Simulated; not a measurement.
# EuCo2P2 (I4/mmm): further runs

One crystal, EuCo2P2, is run at these levels: PBEsol; tasks: single point.

Everything below comes from runs of the program. Logs are shortened: lines on timing, memory, paths and dates and some standing lists are left out, and cuts for length are marked.

## 1. Starting point

The structure is tetragonal, space group I4/mmm (No. 139). Conventional cell: a = 3.782 Å, b = 3.782 Å, c = 10.870 Å, α = 90.00°, β = 90.00°, γ = 90.00°. Eu (site symmetry 4/mmm) is surrounded by 8 P at 3.12 Å and 8 Co at 3.31 Å. Co (site symmetry -4m2) is surrounded by 4 P at 2.19 Å. P (site symmetry 4mm) is surrounded by 4 Co at 2.19 Å.

The cell is a database's computed one.

## 2. Single point, PBEsol, collinear spin, ferromagnetic start

The input, input.yaml:

```yaml
crystal:
  lattice:
    - [-1.8907567861, 1.8907567861, 5.4349555715]
    - [1.8907567861, -1.8907567861, 5.4349555715]
    - [1.8907567861, 1.8907567861, -5.4349555715]
  atoms:
    - { symbol: Eu, position: [0.0, 0.0, 0.0], spin: 5.2181818182 }
    - { symbol: Co, position: [0.25, 0.75, 0.5], spin: 1.4909090909 }
    - { symbol: Co, position: [0.75, 0.25, 0.5], spin: 1.4909090909 }
    - { symbol: P, position: [0.35210118, 0.35210118, 0.0] }
    - { symbol: P, position: [0.64789882, 0.64789882, 0.0] }
hamiltonian:
  xc: pbesol
  pseudopotentials: { kind: paw }
magnetization:
  spin_polarized: true
  initial_magnetization: 8.2
  spin_locking: { lock_magnetization: hard }
kpoints:
  mp_grid: { grid: [8, 8, 8] }
scf:
  occupations: { method: fermi_dirac, width: 0.05 }
  lower_state_search: "off"
output:
  forces: true
  stress: true
  eigenvalues: true
```

Potentials or basis: built-in PAW.

The run is started by

```console
$ dft run input.yaml --threads 2 --pin off --max-ram 5632MiB --backend cpu --events-out ev --progress --plain --runs-dir out
```

The program printed:

```text
Warning: output.stress: scf.convergence.dr2_threshold = 1e-7 eV (the SCF's general default) is looser than the 5e-10 eV advised for a printed stress (1e-10 eV for each atom of the cell: 5). What an SCF threshold leaves in a stress goes as its square root, and in the free energy as the threshold itself, and one threshold admits the most on a small cell: of the crystals measured, under no hybrid functional and no lock of the moments, on runs that ended without the residual-converged pass, on stresses that held no estimate of that error, the worst erred by over 100 MPa in a component at 1e-7 eV an atom and by under 5 at 1e-10. Set scf.convergence.dr2_threshold to 5e-10 eV or tighter. The threshold is an SCF's pass mark: one that does not reach it within its budget of iterations ends unconverged, or closes short of it on a stop that the run arms, and scf.convergence.dr2_threshold's page says what that costs each kind of run
Warning: RAYON_NUM_THREADS=2 ignored (pool sized by the plan → 2); use --threads N
basis.fft_grid_basis auto: the FFT boxes are laid along the combinations [[1, 0, 1], [0, 1, 1], [0, 0, 1]] of the cell's own vectors, 3.782, 3.782 and 6.057 Å long. The dense box has 27×27×45 points. Along the cell's own vectors, as sized, it would have 45×45×45, 2.78 times as many. Of the 16 symmetry operations that the crystal satisfies within crystal.symmetry.tolerance (time reversal apart; of a slab, those that keep its plane) the dense box along the cell's own vectors carries 16, and the one as laid loses 12 of those. basis.fft_grid_basis: typed keeps the cell's own vectors: state it where this run's energies or levels are differenced outside the engine with another run's, or held beside a run that keeps those vectors.
Engine: dft, aarch64-unknown-linux-gnu
Pseudopotentials: kind: paw
Pseudopotential: Eu, paw, valence charge 17, recommended cutoff 420 eV (normal), Eu.paw
Pseudopotential: Co, paw, valence charge 17, recommended cutoff 420 eV (normal), Co.paw
Pseudopotential: P, paw, valence charge 5, recommended cutoff 420 eV (normal), P.paw
Functional definition: PBEsol
  exchange = pbesol_x
  correlation = pbesol_c
Crystal: 5 atoms, lattice volume = 77.719 Å³
Basis set: ecut = 420 eV, 1503 PW (Γ), FFT grids on a1+a3, a2+a3, a3, exchange–correlation on 54×54×90 points (8 copies of the dense FFT grid, shifted against one another)
Bands: 42, of which v1, the nominal top of the filled ones, is band 31 counted from 1 (30 counted from 0)
Symmetry: 16 space group operations
Space group: I4/mmm (ITA 139), of the structure as read, at distance tolerance 4.3e-5 Å
Magnetic group: BNS 139.531 (UNI 1191), of the structure as read, at distance tolerance 4.3e-5 Å
k-points: 59 of 512
Non-local potential: Eu, projectors of the file, l = 0: 3, l = 1: 2, l = 2: 2, l = 3: 3
Non-local potential: Co, projectors of the file, l = 0: 3, l = 1: 2, l = 2: 3, l = 3: 1
Non-local potential: P, projectors of the file, l = 0: 2, l = 1: 2, l = 2: 2
PAW form: soft (Blöchl's): semilocal exchange-correlation on the pseudo side does not see the compensation charge
PAW frozen core: Eu, regenerated for the run's functional, and the local potential with it (the file was generated under x = pbe(κ = 0.804, μ = 0.2195149727645171), c = pbe(β = 0.06672455060314922))
PAW frozen core: Co, regenerated for the run's functional, and the local potential with it (the file was generated under x = pbe(κ = 0.804, μ = 0.2195149727645171), c = pbe(β = 0.06672455060314922))
PAW frozen core: P, regenerated for the run's functional, and the local potential with it (the file was generated under x = pbe(κ = 0.804, μ = 0.2195149727645171), c = pbe(β = 0.06672455060314922))
PAW one-centre angular grid: Eu, 590 points (default); XC on 64 Gauss nodes
PAW one-centre angular grid: Co, 590 points (default); XC on 64 Gauss nodes
PAW one-centre angular grid: P, 110 points (default); XC on 64 Gauss nodes
Initial density: superposition of atomic densities (chi_scale 0.1, normalization cell)
Starting moments: Σ|m| = 8.2 μB on 3 of 5 sites
Initial wavefunctions: pseudopotential atomic-orbital guess
Functional: x = pbesol(κ = 0.804, μ = 0.12345679012345678), c = pbesol(β = 0.046)
SCF iter   1: F=—  HF=-20333.838207 eV  |F-HF|=—  |Δ(HF+E_count)|=         —  Δρ=2.28e-1 (↑1.61e-1 ↓2.28e-1)  dr2=1.76e1  dr2_m=2.54e1  M=8.200 μB ∫|m|=8.210 μB  β_m=0.30  ethr=3.10e-3  ⟨swp⟩=6.4  Hψ=20609  notcnv=0  defer=3
preconditioner: auto → Kerker (q_TF=auto, 2.620 Å⁻¹)  [metal: Δε(μ)=0.013 eV  Ē_g=9.392 eV  σ=0.050 eV  W_gap=0.07  n_scr=32 (ndim 8)  ℏωp=27.6 eV  f_vac=0.000  D(μ)=10.83/eV (n_scr^D=164)]
spin=Collinear: Kerker preconditioning applied to the charge; magnetization (m = ρ↑ − ρ↓) channel mixes plain (no charge-response kernel on spin).
SCF iter   2: F=—  HF=-20335.522100 eV  |F-HF|=—  |Δ(HF+E_count)|=    1.68e0  Δρ=2.45e-1 (↑2.45e-1 ↓1.39e-1)  dr2=9.32e0  dr2_m=2.50e1  M=8.200 μB ∫|m|=8.487 μB  β_m=0.65  ethr=3.10e-3  ⟨swp⟩=3.5  Hψ=10655  notcnv=0  defer=374
SCF iter   3: F=—  HF=-20339.341819 eV  |F-HF|=—  |Δ(HF+E_count)|=    3.82e0  Δρ=1.89e-1 (↑1.89e-1 ↓1.01e-1)  dr2=6.98e1  dr2_m=2.04e0  M=8.200 μB ∫|m|=8.200 μB  β_m=0.55  ethr=3.10e-3  ⟨swp⟩=4.3  Hψ=13637  notcnv=0  defer=173
SCF iter   4: F=—  HF=-20336.463878 eV  |F-HF|=—  |Δ(HF+E_count)|=    2.88e0  Δρ=9.25e-2 (↑9.25e-2 ↓5.23e-2)  dr2=5.65e0  dr2_m=2.42e0  M=8.200 μB ∫|m|=8.334 μB  β_m=0.40  ethr=3.10e-3  ⟨swp⟩=3.5  Hψ=11398  notcnv=0  defer=254
SCF iter   5: F=—  HF=-20335.683754 eV  |F-HF|=—  |Δ(HF+E_count)|=   7.80e-1  Δρ=5.55e-2 (↑5.55e-2 ↓1.06e-2)  dr2=1.62e0  dr2_m=7.20e-1  M=8.200 μB ∫|m|=8.343 μB  β_m=0.70  ethr=3.10e-3  ⟨swp⟩=3.0  Hψ=8681  notcnv=0  defer=320
SCF iter   6: F=—  HF=-20335.561246 eV  |F-HF|=—  |Δ(HF+E_count)|=   1.23e-1  Δρ=3.06e-2 (↑3.06e-2 ↓3.06e-3)  dr2=7.03e-1  dr2_m=1.71e-1  M=8.200 μB ∫|m|=8.323 μB  β_m=0.85  ethr=2.66e-3  ⟨swp⟩=2.4  Hψ=6832  notcnv=0  defer=252
SCF iter   7: F=—  HF=-20335.488370 eV  |F-HF|=—  |Δ(HF+E_count)|=   7.29e-2  Δρ=6.76e-3 (↑6.76e-3 ↓1.18e-3)  dr2=5.15e-2  dr2_m=6.43e-3  M=8.200 μB ∫|m|=8.283 μB  β_m=0.92  ethr=1.15e-3  ⟨swp⟩=2.9  Hψ=6861  notcnv=0  defer=251
SCF iter   8: F=—  HF=-20335.489529 eV  |F-HF|=—  |Δ(HF+E_count)|=   1.16e-3  Δρ=5.18e-3 (↑5.18e-3 ↓1.36e-3)  dr2=3.32e-2  dr2_m=3.28e-3  M=8.200 μB ∫|m|=8.295 μB  β_m=0.94  ethr=8.45e-5  ⟨swp⟩=1.9  Hψ=5895  notcnv=0  defer=247
SCF iter   9: F=—  HF=-20335.488068 eV  |F-HF|=—  |Δ(HF+E_count)|=   1.46e-3  Δρ=1.20e-3 (↑1.20e-3 ↓6.93e-4)  dr2=1.76e-3  dr2_m=1.62e-4  M=8.200 μB ∫|m|=8.309 μB  β_m=0.97  ethr=5.44e-5  ⟨swp⟩=2.1  Hψ=5662  notcnv=0  defer=246
SCF iter  10: F=—  HF=-20335.487929 eV  |F-HF|=—  |Δ(HF+E_count)|=   1.39e-4  Δρ=4.64e-4 (↑4.64e-4 ↓2.40e-4)  dr2=3.23e-4  dr2_m=3.59e-5  M=8.200 μB ∫|m|=8.307 μB  β_m=0.90  ethr=2.89e-6  ⟨swp⟩=1.9  Hψ=5782  notcnv=0  defer=246
SCF iter  11: F=—  HF=-20335.487914 eV  |F-HF|=—  |Δ(HF+E_count)|=   1.53e-5  Δρ=2.43e-4 (↑2.43e-4 ↓2.21e-4)  dr2=1.29e-4  dr2_m=8.46e-6  M=8.200 μB ∫|m|=8.307 μB  β_m=0.95  ethr=5.29e-7  ⟨swp⟩=1.1  Hψ=4757  notcnv=0  defer=246
SCF iter  12: F=—  HF=-20335.487917 eV  |F-HF|=—  |Δ(HF+E_count)|=   3.64e-6  Δρ=3.96e-5 (↑3.96e-5 ↓2.78e-5)  dr2=1.08e-6  dr2_m=2.97e-7  M=8.200 μB ∫|m|=8.307 μB  β_m=0.86  ethr=2.12e-7  ⟨swp⟩=1.3  Hψ=4774  notcnv=0  defer=246
SCF iter  13: F=—  HF=-20335.487920 eV  |F-HF|=—  |Δ(HF+E_count)|=   2.72e-6  Δρ=1.51e-4 (↑1.51e-4 ↓3.91e-5)  dr2=1.72e-5  dr2_m=4.24e-6  M=8.200 μB ∫|m|=8.307 μB  β_m=0.86  ethr=1.77e-9  ⟨swp⟩=2.3  Hψ=8651  notcnv=0  defer=245
SCF iter  14: F=—  HF=-20335.487918 eV  |F-HF|=—  |Δ(HF+E_count)|=   1.64e-6  Δρ=5.70e-5 (↑5.70e-5 ↓1.86e-5)  dr2=4.03e-6  dr2_m=3.90e-7  M=8.200 μB ∫|m|=8.307 μB  β_m=0.79  ethr=1.77e-9  ⟨swp⟩=2.0  Hψ=7392  notcnv=0  defer=245
SCF iter  15: F=—  HF=-20335.487918 eV  |F-HF|=—  |Δ(HF+E_count)|=   1.54e-7  Δρ=2.66e-5 (↑2.66e-5 ↓5.56e-6)  dr2=7.72e-7  dr2_m=1.04e-7  M=8.200 μB ∫|m|=8.307 μB  β_m=0.90  ethr=1.77e-9  ⟨swp⟩=1.0  Hψ=4712  notcnv=0  defer=245
SCF iter  16: F=-20335.487918 eV  HF=-20335.487918 eV  |F-HF|=2.76e-9  |Δ(HF+E_count)|=   3.88e-8  Δρ=1.42e-6 (↑1.42e-6 ↓6.70e-7)  dr2=2.79e-9  dr2_m=3.54e-10  M=8.200 μB ∫|m|=8.307 μB  ethr=1.64e-10  ⟨swp⟩=10.9  Hψ=22036  notcnv=0
SCF 1 converged in 16 iterations: F = -20335.487918 eV  dr2 = 2.79e-9
SCF converged after 16 iterations
Stability checked in part: among states of this total moment the steps that led to this state did not find it unstable. No probe was made; neither looks for a lower state of another moment (fixed_total_moment; see scf.lower_state_search)
Magnetization: 8.2000 μB (34.6000 up, 26.4000 down)
Absolute magnetization: 8.3081 μB (∫|ρ↑−ρ↓|, with the PAW one-centre terms)
Spin contamination: 0.0395 ħ² per cell (⟨S²⟩ above its minimum at these occupations)
Per-site moments (μB) at R_I (Å): [(6.702026987210815, 1.2870033995793935), (0.5866085927911375, 0.9043713751704145), (0.5866085927911374, 0.9043713751704145), (-0.003230340413092925, 0.9043713751704145), (-0.003230340413092719, 0.9043713751704145)]
Free energy (F): -20335.487918 eV
Harris-Foulkes:  -20335.487918 eV  (|F-HF|=2.76e-9)
Internal energy: -20335.455951 eV  (E = F + TS)
E sigma→0 (E₀):  -20335.471935 eV
Entropy (-TS):   -0.031967 eV (-6.393 meV/atom)
Fermi energy:    14.301616 (↑ 14.390268, ↓ 14.212964) eV
--- Per-component energies (eV) ---
  E_band       = -521.564151
  E_kinetic    = 1418.165601
  E_local      = -9850.082957  (includes V_loc(G=0)·N_el)
  E_nonlocal   = 1447.460285
  E_hartree    = 4209.351287
  E_xc         = -621.228868
  E_vxc        = -743.012057  (∫ρ·V_xc dr)
  E_paw        = -10358.948194  (= ΣΔE_a)
  E_vpaw       = -1212.795055  (= ΣTr[D̂ρ^β])
  E_aug_tail   = 0.000129  (compensation charges beyond the density's cutoff)
  E_ewald      = -6581.229095
  E_core_change = 1.055862  (= ΣΔE_core)
  E_smearing   = -0.031967  (= −TS)
  E_closure    = 0.000000  (closes the sum)
  Σ components = -20335.487918   (vs F -20335.487918, Δ=0.00e0)
--- Forces (eV/Å), atoms counted from 1 ---
  atom   1  Eu    -0.00000000     0.00000000     0.00000000
  atom   2  Co     0.00000000     0.00000000    -0.00000000
  atom   3  Co    -0.00000000     0.00000000     0.00000000
  atom   4  P      0.00000000     0.00000000     0.32887042
  atom   5  P     -0.00000000    -0.00000000    -0.32887042
  max |Σ_I F_I| component: 5.55e-17 eV/Å
--- Stress (GPa, compression-positive) ---
       -4.047688       0.000000       0.000000
        0.000000      -4.047688      -0.000000
       -0.000000      -0.000000      -3.786225
  P = ⅓ Tr σ = -3.9605 GPa (-39.605 kbar)
--- Band table (eV; the first three rows and the last of 118) ---
  k-point 0 ↑: bands = ["-80.8136", "-80.7988", "-44.3960", "-44.3960", "-44.3170", "-44.3170", "-44.0583", "-44.0412", "-26.8326", "-5.6189", "-5.4681", "-5.4681", "1.2503", "3.8496", "7.9643", "9.8720", "9.9544", "9.9544", "10.5066", "10.6450", "10.6450", "12.3845", "12.6192", "12.9607", "13.2217", "13.2217", "13.5105", "13.8467", "13.8467", "13.9587", "13.9698", "13.9745", "13.9844", "14.0383", "14.0383", "16.5290", "16.5290", "17.5981", "18.0267", "18.5522", "18.6132", "18.8458"]
  k-point 1 ↑: bands = ["-80.8125", "-80.7999", "-44.3975", "-44.3834", "-44.3301", "-44.3159", "-44.0570", "-44.0424", "-26.8274", "-5.6001", "-5.5332", "-5.5153", "1.5407", "3.8041", "8.2671", "9.5315", "10.0018", "10.0236", "10.0269", "10.6872", "10.7257", "12.3438", "12.6262", "12.7873", "12.8849", "12.9897", "13.7805", "13.8441", "13.8728", "13.9171", "13.9773", "13.9821", "13.9855", "14.0327", "14.0630", "15.3651", "16.9849", "17.3415", "17.9068", "18.7476", "18.9638", "19.2538"]
  k-point 2 ↑: bands = ["-80.8099", "-80.8025", "-44.4009", "-44.3615", "-44.3528", "-44.3132", "-44.0539", "-44.0454", "-26.8149", "-5.6621", "-5.6272", "-5.5576", "2.2548", "3.7500", "8.3230", "8.8834", "9.4594", "10.2176", "10.4048", "10.6901", "10.9425", "12.0700", "12.3692", "12.4978", "12.5436", "12.7042", "13.7823", "13.8854", "13.9029", "13.9443", "13.9458", "13.9866", "14.0013", "14.0160", "14.0454", "14.5787", "16.4541", "17.7283", "17.9393", "18.0559", "18.3864", "19.0642"]
  k-point 58 ↓: bands = ["-80.1075", "-80.0923", "-43.6513", "-43.6513", "-43.5701", "-43.5701", "-43.4862", "-43.4685", "-23.8347", "-3.5300", "-3.1885", "-3.1885", "2.0219", "3.0839", "8.6700", "10.1055", "10.1055", "10.2851", "10.8686", "10.8686", "11.2801", "12.5366", "13.4172", "13.7824", "13.8973", "13.8973", "14.5483", "14.8255", "15.7526", "16.8672", "16.8672", "17.7367", "17.8592", "18.2414", "18.2414", "18.4459", "18.7352", "18.7488", "18.7488", "19.5177", "20.1377", "20.1377"]
```

Run time: 20 s. Hardware: 2 threads of Arm Neoverse V1, shared host; peak memory 0.56 GiB.

Results:

| Quantity | Value |
| --- | --- |
| Free energy | -20335.4879 eV |
| Pressure | -4.0 GPa |
| Largest force | 0.329 eV/Å |
| Net moment | 8.20 μB per cell |
| Absolute moment | 8.31 μB per cell |
| Site moments | Eu +6.70; Co +0.59; P -0.00 μB |

Forces in eV/Å, atoms in the order of the input:
```
Eu   0.000  0.000  0.000
Co   0.000  0.000  0.000
Co   0.000  0.000  0.000
P    0.000  0.000  0.329
P    0.000  0.000 -0.329
```

Caveat: spin-orbit coupling is left out, which moves the levels of the heavy elements; the total moment is fixed, so each spin has its own Fermi level; without U or exact exchange the f levels are misplaced, which can close gaps and shift moments and volumes; the PAW data sets come from PBE, with cores solved anew for the run's functional, which leaves a small shift of forces and pressure; the thresholds are loose for stress. The state reached can hang on the start; a lower one may exist.

## 3. Single point, PBEsol, collinear spin, ferromagnetic start

input.yaml: that of step 2 with these lines changed.

```diff
@@ -6,5 +6,5 @@
   atoms:
-    - { symbol: Eu, position: [0.0, 0.0, 0.0], spin: 5.2181818182 }
-    - { symbol: Co, position: [0.25, 0.75, 0.5], spin: 1.4909090909 }
-    - { symbol: Co, position: [0.75, 0.25, 0.5], spin: 1.4909090909 }
+    - { symbol: Eu, position: [0.0, 0.0, 0.0], spin: 7.0 }
+    - { symbol: Co, position: [0.25, 0.75, 0.5], spin: 2.0 }
+    - { symbol: Co, position: [0.75, 0.25, 0.5], spin: 2.0 }
     - { symbol: P, position: [0.35210118, 0.35210118, 0.0] }
@@ -16,3 +16,3 @@
   spin_polarized: true
-  initial_magnetization: 8.2
+  initial_magnetization: 11.0
   spin_locking: { lock_magnetization: hard }
```

Potentials or basis: built-in PAW.

The run is started by

```console
$ dft run input.yaml --threads 2 --pin off --max-ram 5632MiB --backend cpu --events-out ev --progress --plain --runs-dir out
```

Run time: 18 s. Hardware: 2 threads of Arm Neoverse V1, shared host; peak memory 0.57 GiB.

The run converged. Its results:

```yaml
Free_energy: -20334.2178 eV
Pressure: 2.7 GPa
Largest_force: 1.106 eV/Å
Net_moment: 11.00 μB per cell
Absolute_moment: 11.01 μB per cell
Site_moments: Eu +6.89; Co +1.44; P +0.13 μB
```

Forces on the atoms (eV/Å):
```
Eu   0.000  0.000  0.000
Co   0.000  0.000  0.000
Co   0.000  0.000  0.000
P    0.000  0.000  1.106
P    0.000  0.000 -1.106
```

Stress tensor (GPa, compression positive):
```
3.80 0.00 0.00
0.00 3.80 0.00
0.00 0.00 0.57
```

Caveat: spin-orbit coupling is left out, which moves the levels of the heavy elements; the total moment is fixed, so each spin has its own Fermi level; without U or exact exchange the f levels are misplaced, which can close gaps and shift moments and volumes; the PAW data sets come from PBE, with cores solved anew for the run's functional, which leaves a small shift of forces and pressure; forces of over 1 eV/Å show positions far from the minimum, so gaps and moduli don't describe the material at rest; the thresholds are loose for stress. The state reached can hang on the start; a lower one may exist.
